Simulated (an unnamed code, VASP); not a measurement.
# Cross-check of PC63 (substitutional P in diamond) between VASP and the unnamed code, part 2 of 4

Aim: how closely do two programs agree when they are given the same cell, functional and k mesh? Of the first pair: The cell is taken from a series of runs on this material, whose earlier steps may have relaxed, scaled, displaced or heated it; both programs get it as it stands.

VASP 6.6.1 and the unnamed code.

So far: The structure; the unnamed code: single point, PBE, pair 1.

### Step 3. VASP: single point, PBE, pair 1

Level of this step: PBE; plane waves and PAW (C, P) (VASP).

The same cell, functional, mesh and smearing now go to VASP, with its own data sets.

Lines of VASP's logs that name or quote its potential files are left out.

File INCAR:

```
SYSTEM = PC63
PREC = Accurate
ENCUT = 520
EDIFF = 1E-06
NELM = 120
ISMEAR = -1
SIGMA = 0.01
LREAL = Auto
ALGO = Normal
GGA = PE
NELECT = 256
NBANDS = 176
LORBIT = 11
LWAVE = .FALSE.
LCHARG = .FALSE.
ISIF = 2
ISYM = 0
LASPH = .TRUE.
GGA_COMPAT = .FALSE.
EFERMI = MIDGAP
KPAR = 4
```

File POSCAR:

```
PC63
1.0
    7.1334800000      0.0000000000      0.0000000000
    0.0000000000      7.1334800000      0.0000000000
    0.0000000000      0.0000000000      7.1334800000
C P
63 1
Direct
    0.9972974016      0.9987260232      0.2485894877
    0.9972974016      0.2504016575      0.9969138534
    0.2489730360      0.9987260232      0.9969138534
    0.2366151532      0.2380437747      0.2362316049
    0.1203666456      0.1217952671      0.3735613374
    0.1203666456      0.3753735072      0.1199830973
    0.3739448857      0.1217952671      0.1199830973
    0.9991832378      0.0006118593      0.7487994837
    0.9982231058      0.2504725364      0.4989722740
    0.2490439149      0.9996517273      0.4989722740
    0.2490645792      0.2504932007      0.7498286696
    0.1240067535      0.1254353750      0.8736611661
    0.1204840920      0.3762695700      0.6280636450
    0.3748409485      0.1219127135      0.6280636450
    0.3744624307      0.3758910522      0.8740541515
    0.9982231058      0.5007844438      0.2486603666
    0.9991832378      0.7506116535      0.9987996895
    0.2490439149      0.5007844438      0.9978395575
    0.2490645792      0.7516408394      0.2486810309
    0.1204840920      0.6298758148      0.3744574002
    0.1240067535      0.8754733359      0.1236232052
    0.3748409485      0.6298758148      0.1201005437
    0.3744624307      0.8758663213      0.3740788824
    0.9974028136      0.5006692842      0.7507112574
    0.9974028136      0.7525234273      0.4988571144
    0.2371049271      0.5130244666      0.5112122968
    0.2491297122      0.7525144373      0.7507022675
    0.1240883723      0.6262613405      0.8743709268
    0.1240883723      0.8761830966      0.6244491707
    0.3743785901      0.6299004424      0.6280882725
    0.3745292949      0.8758827779      0.8740706081
    0.4993558223      0.9996517273      0.2486603666
    0.4993558223      0.2504725364      0.9978395575
    0.7491830320      0.0006118593      0.9987996895
    0.7502122179      0.2504932007      0.2486810309
    0.6284471933      0.1219127135      0.3744574002
    0.6284471933      0.3762695700      0.1201005437
    0.8740447144      0.1254353750      0.1236232052
    0.8744376998      0.3758910522      0.3740788824
    0.4992406627      0.9988314351      0.7507112574
    0.5115958451      0.2385335486      0.5112122968
    0.7510948058      0.9988314351      0.4988571144
    0.7510858158      0.2505583337      0.7507022675
    0.6248327190      0.1255169938      0.8743709268
    0.6284718208      0.3758072116      0.6280882725
    0.8747544751      0.1255169938      0.6244491707
    0.8744541564      0.3759579164      0.8740706081
    0.5115958451      0.5130244666      0.2367213788
    0.4992406627      0.7525234273      0.9970192653
    0.7510948058      0.5006692842      0.9970192653
    0.7510858158      0.7525144373      0.2487461639
    0.6284718208      0.6299004424      0.3739950418
    0.6248327190      0.8761830966      0.1237048240
    0.8747544751      0.6262613405      0.1237048240
    0.8744541564      0.8758827779      0.3741457466
    0.4995098520      0.5009384735      0.7499836782
    0.4995098520      0.7517958480      0.4991263037
    0.7503672265      0.5009384735      0.4991263037
    0.7492830232      0.7507116447      0.7488994749
    0.6249287187      0.6263573402      0.8738686837
    0.6249287187      0.8756808535      0.6245451704
    0.8742522320      0.6263573402      0.6245451704
    0.8744676095      0.8758962310      0.8740840612
    0.3742307141      0.3756593356      0.3738471658
```

File KPOINTS:

```
Points of the shifted mesh
8
Reciprocal
 0.2500000000  0.2500000000  0.2500000000 1
 0.2500000000  0.2500000000  0.7500000000 1
 0.2500000000  0.7500000000  0.2500000000 1
 0.2500000000  0.7500000000  0.7500000000 1
 0.7500000000  0.2500000000  0.2500000000 1
 0.7500000000  0.2500000000  0.7500000000 1
 0.7500000000  0.7500000000  0.2500000000 1
 0.7500000000  0.7500000000  0.7500000000 1
```

The projector-augmented-wave data sets are C and P (PBE family, release 64).

Launch:

```
mpirun -np 8 vasp_std
```

Numbers of over 12 decimals in the logs are rounded to 6 here.

The program printed:

```text
[banner, memory and clock lines left out]
running    8 mpi-ranks, on    1 nodes
[...]
|                                                                             |
|           W    W    AA    RRRRR   N    N  II  N    N   GGGG   !!!           |
|           W    W   A  A   R    R  NN   N  II  NN   N  G    G  !!!           |
|           W    W  A    A  R    R  N N  N  II  N N  N  G       !!!           |
|           W WW W  AAAAAA  RRRRR   N  N N  II  N  N N  G  GGG   !            |
|           WW  WW  A    A  R   R   N   NN  II  N   NN  G    G                |
|           W    W  A    A  R    R  N    N  II  N    N   GGGG   !!!           |
|                                                                             |
|     For optimal performance we recommend to set                             |
|       NCORE = 2 up to number-of-cores-per-socket                            |
|     NCORE specifies how many cores store one orbital (NPAR=cpu/NCORE).      |
|     This setting can greatly improve the performance of VASP for DFT.       |
[...]
DAV:   5    -0.607004621422E+03   -0.25812E-01   -0.25770E-01  3520   0.117E+00BRMIX: very serious problems
 the old and the new charge density differ
 old charge density:   257.00000 new  256.00000
BRMIX: very serious problems
 the old and the new charge density differ
 old charge density:   257.00000 new  256.00000
BRMIX: very serious problems
 the old and the new charge density differ
 old charge density:   257.00000 new  256.00000
BRMIX: very serious problems
 the old and the new charge density differ
 old charge density:   257.00000 new  256.00000
    0.341E+01
DAV:   6    -0.590700877323E+03    0.16304E+02   -0.12545E+01  3344   0.792E+00    0.207E+01
DAV:   7    -0.585512189985E+03    0.51887E+01   -0.13508E+01  3392   0.835E+00    0.460E+00
DAV:   8    -0.585528975724E+03   -0.16786E-01   -0.59985E-01  3376   0.189E+00    0.292E+00
DAV:   9    -0.585536608204E+03   -0.76325E-02   -0.61644E-02  3376   0.626E-01    0.828E-01
[...]
DAV:  13    -0.585539461163E+03   -0.99663E-05   -0.33237E-05  3496   0.189E-02    0.141E-02
DAV:  14    -0.585539469541E+03   -0.83777E-05   -0.17820E-05  3176   0.113E-02    0.766E-03
DAV:  15    -0.585539469627E+03   -0.86869E-07   -0.67002E-07  2336   0.241E-03
   1 F= -.58553947E+03 E0= -.58553947E+03  d E =0.000000E+00
```

Hardware: 8 MPI ranks of Intel Xeon Platinum 8488C (Sapphire Rapids), shared host.

From OUTCAR (step 3):

```text
  Total       12.4109147     12.4512961     12.3975189     -0.2158573     -0.2018107     -0.2049948
  in kB       54.7784865     54.9567192     54.7193609     -0.9527369     -0.8907390     -0.9047927
  external PRESSURE =      54.8181889 kB  Pullay stress =       0.0000000 kB

 POSITION                                       TOTAL-FORCE (eV/Angst)
 -----------------------------------------------------------------------------------
      7.11420      7.12439      1.77331         0.053097      0.051185      0.099062
      7.11420      1.78624      7.11147         0.053811      0.094242      0.054123
      1.77604      7.12439      7.11147         0.098286      0.051095      0.050870
      1.68789      1.69808      1.68515         0.158577      0.158200      0.163800
      0.85863      0.86882      2.66479        -0.065306     -0.055927     -0.020829
      0.85863      2.67772      0.85590        -0.063695     -0.014494     -0.065417
      2.66753      0.86882      0.85590        -0.018849     -0.055688     -0.065140
      7.12765      0.00436      5.34155         0.067466      0.063501      0.065734
      7.12080      1.78674      3.55941         0.060321      0.057275      0.055197
      1.77655      7.13100      3.55941         0.063828      0.060992      0.061363
      1.77670      1.78689      5.34889         0.057582      0.054674      0.061216
      0.88460      0.89479      6.23224        -0.060242     -0.064937     -0.047367
      0.85947      2.68411      4.48028        -0.045222     -0.083502     -0.067626
      2.67392      0.86966      4.48028        -0.077945     -0.049460     -0.067295
[...]
-----------------------------------------------------------------------------------
    total drift:                                0.025174     -0.090814      0.041045

  FREE ENERGIE OF THE ION-ELECTRON SYSTEM (eV)
  ---------------------------------------------------
  free  energy   TOTEN  =      -585.5394696274 eV

  energy  without entropy=     -585.5394696274  energy(sigma->0) =     -585.53946963

[... 2 further parts left out ...]
```

The run ends at a pressure of 5.48 GPa, with forces up to 0.28 eV/Å.

### Step 4. Comparison

Known differences besides the potentials themselves: the cutoff is 420 eV in the unnamed code and 520 eV in VASP (PREC = Accurate, projectors in real space). Total energies have different zeros and are not compared.

The two programs side by side:

```tsv
quantity	unnamed code	VASP	difference
gap on the k mesh (eV)	5.052	5.049	+0.003
```

Forces on 10 of the 64 atoms, those with the largest forces and the largest differences (eV/Å; atoms numbered as in POSCAR):

```tsv
atom	unnamed code x, y, z	VASP x, y, z
C4	0.120, 0.121, 0.120	0.159, 0.158, 0.164
C24	0.061, 0.093, 0.062	0.058, 0.102, 0.058
C26	0.006, 0.057, 0.056	0.044, 0.011, 0.014
C31	-0.106, -0.067, -0.066	-0.104, -0.069, -0.063
C41	0.059, 0.004, 0.060	0.016, 0.047, 0.015
C42	0.060, 0.064, 0.092	0.056, 0.064, 0.098
C47	-0.066, -0.108, -0.066	-0.065, -0.109, -0.063
C48	0.059, 0.061, 0.004	0.014, 0.013, 0.044
C49	0.091, 0.064, 0.061	0.099, 0.066, 0.055
C55	-0.066, -0.067, -0.105	-0.064, -0.070, -0.103
```

The forces differ by 12 meV/Å r.m.s., which is 17.9 % of the r.m.s. force of 0.066 eV/Å (both taken over all components). A gap on the mesh is an upper bound, since the band edges may lie between its points. The cell carries a charge of +1 e against a uniform background, so its pressure also hangs on how the neutralising background is counted, and in a defect's cell a gap may be the spacing between its levels.

### Step 5. The unnamed code: relaxation, PBE

The two programs are compared at the cell with which this relaxation starts, whose forces are those of its first step.

The structure compared here is the start of the unnamed-code relaxation; VASP solves that cell, so the two are compared at the walk's first step.

File input.yaml:

```yaml
relax:
  f_tol: 0.02
  max_steps: 80
  random_displacement: { amplitude: 0.05, seed: 276 }
crystal:
  lattice:
    - [7.13348, 0.0, 0.0]
    - [0.0, 7.13348, 0.0]
    - [0.0, 0.0, 7.13348]
  atoms:
    - { symbol: C, position: [0.0, 0.0, 0.25] }
    - { symbol: C, position: [0.0, 0.25, 0.0] }
    - { symbol: C, position: [0.25, 0.0, 0.0] }
    - { symbol: C, position: [0.25, 0.25, 0.25] }
    - { symbol: C, position: [0.125, 0.125, 0.375] }
    - { symbol: C, position: [0.125, 0.375, 0.125] }
    - { symbol: C, position: [0.375, 0.125, 0.125] }
    - { symbol: P, position: [0.375, 0.375, 0.375] }
    - { symbol: C, position: [0.0, 0.0, 0.75] }
    - { symbol: C, position: [0.0, 0.25, 0.5] }
    - { symbol: C, position: [0.25, 0.0, 0.5] }
    - { symbol: C, position: [0.25, 0.25, 0.75] }
    - { symbol: C, position: [0.125, 0.125, 0.875] }
    - { symbol: C, position: [0.125, 0.375, 0.625] }
    - { symbol: C, position: [0.375, 0.125, 0.625] }
    - { symbol: C, position: [0.375, 0.375, 0.875] }
    - { symbol: C, position: [0.0, 0.5, 0.25] }
    - { symbol: C, position: [0.0, 0.75, 0.0] }
    - { symbol: C, position: [0.25, 0.5, 0.0] }
    - { symbol: C, position: [0.25, 0.75, 0.25] }
    - { symbol: C, position: [0.125, 0.625, 0.375] }
    - { symbol: C, position: [0.125, 0.875, 0.125] }
    - { symbol: C, position: [0.375, 0.625, 0.125] }
    - { symbol: C, position: [0.375, 0.875, 0.375] }
    - { symbol: C, position: [0.0, 0.5, 0.75] }
    - { symbol: C, position: [0.0, 0.75, 0.5] }
    - { symbol: C, position: [0.25, 0.5, 0.5] }
    - { symbol: C, position: [0.25, 0.75, 0.75] }
    - { symbol: C, position: [0.125, 0.625, 0.875] }
    - { symbol: C, position: [0.125, 0.875, 0.625] }
    - { symbol: C, position: [0.375, 0.625, 0.625] }
    - { symbol: C, position: [0.375, 0.875, 0.875] }
    - { symbol: C, position: [0.5, 0.0, 0.25] }
    - { symbol: C, position: [0.5, 0.25, 0.0] }
    - { symbol: C, position: [0.75, 0.0, 0.0] }
    - { symbol: C, position: [0.75, 0.25, 0.25] }
    - { symbol: C, position: [0.625, 0.125, 0.375] }
    - { symbol: C, position: [0.625, 0.375, 0.125] }
    - { symbol: C, position: [0.875, 0.125, 0.125] }
    - { symbol: C, position: [0.875, 0.375, 0.375] }
    - { symbol: C, position: [0.5, 0.0, 0.75] }
    - { symbol: C, position: [0.5, 0.25, 0.5] }
    - { symbol: C, position: [0.75, 0.0, 0.5] }
    - { symbol: C, position: [0.75, 0.25, 0.75] }
    - { symbol: C, position: [0.625, 0.125, 0.875] }
    - { symbol: C, position: [0.625, 0.375, 0.625] }
    - { symbol: C, position: [0.875, 0.125, 0.625] }
    - { symbol: C, position: [0.875, 0.375, 0.875] }
    - { symbol: C, position: [0.5, 0.5, 0.25] }
    - { symbol: C, position: [0.5, 0.75, 0.0] }
    - { symbol: C, position: [0.75, 0.5, 0.0] }
    - { symbol: C, position: [0.75, 0.75, 0.25] }
    - { symbol: C, position: [0.625, 0.625, 0.375] }
    - { symbol: C, position: [0.625, 0.875, 0.125] }
    - { symbol: C, position: [0.875, 0.625, 0.125] }
    - { symbol: C, position: [0.875, 0.875, 0.375] }
    - { symbol: C, position: [0.5, 0.5, 0.75] }
    - { symbol: C, position: [0.5, 0.75, 0.5] }
    - { symbol: C, position: [0.75, 0.5, 0.5] }
    - { symbol: C, position: [0.75, 0.75, 0.75] }
    - { symbol: C, position: [0.625, 0.625, 0.875] }
    - { symbol: C, position: [0.625, 0.875, 0.625] }
    - { symbol: C, position: [0.875, 0.625, 0.625] }
    - { symbol: C, position: [0.875, 0.875, 0.875] }
  host:
    repeats: [2, 2, 2]
    atoms:
      - { symbol: C, position: [0.0, 0.0, 0.5] }
      - { symbol: C, position: [0.0, 0.5, 0.0] }
      # ... 6 more atoms of the perfect host
basis:
  ecutwfc: 420
  xc_grid: 2
hamiltonian:
  xc: pbe
kpoints:
  mp_grid: { grid: [1, 1, 1], shift: [0.25, 0.25, 0.25] }
magnetization:
  spin_polarized: true
  initial_magnetization: 1
  spin_locking: { lock_magnetization: hard }
scf:
  occupations: { method: fermi_dirac, width: 0.01 }
  max_iter: 120
output:
  forces: true
  charged_corrections:
    epsilon: 5.84
    static_epsilon: 5.84
    defect_position: [0.375, 0.375, 0.375]
checkpoint:
  write: "../relax1.run"
  compress: false
  write_wavefunctions: true
  write_every: 100000
```

Launch:

```
dft run input.yaml --threads 2 --pin off --max-ram 3768MiB --backend cpu --events-out ev --progress --plain --runs-dir out
```

The program printed:

```text
[...]
Crystal: 64 atoms, lattice volume = 362.998 Å³
Basis set: ecut = 420 eV, 7123 PW (Γ), exchange–correlation on 96×96×96 points (8 copies of the dense FFT grid, shifted against one another)
Bands: 193, of which v1, the nominal top of the filled ones, is band 129 counted from 1 (128 counted from 0)
Symmetry: 1 space group operations
k-points: 1
[...]
Starting moments: Σ|m| = 1 μB on 64 of 64 sites
[...]
- { symbol: C, position: [0.239650, 0.241090, 0.239267] }
    - { symbol: C, position: [0.121667, 0.123102, 0.374195] }
    - { symbol: C, position: [0.121670, 0.376020, 0.121292] }
    - { symbol: C, position: [0.374582, 0.123103, 0.121293] }
    - { symbol: P, position: [0.380696, 0.382135, 0.380284] }
    - { symbol: C, position: [-0.000740674, 0.000679261, 0.748769] }
[...]
- { symbol: C, position: [0.624442, 0.625864, 0.872902] }
    - { symbol: C, position: [0.624441, 0.874696, 0.624047] }
    - { symbol: C, position: [0.873275, 0.625864, 0.624045] }
    - { symbol: C, position: [0.874249, 0.875672, 0.873885] }
```

The job ended after 2 min (2 threads of Arm Neoverse V2, shared host; peak memory 1 GiB).

(Continued in part 3 of 4.)

[Lines on the potential files, build, host, timing and source positions are cut from VASP's logs without a mark.]

[Logs are printed without paths, hosts, clocks, repeated set-up lines and the standing remarks that a program may print on its own settings, such as how far it seeks lower states.]

[Hosts, paths, dates, database ids (printed as entryN), source tags and the programs' standing remarks are cut or masked in the printed files.]

[VASP runs that did not converge can be left out without a line of their own.]
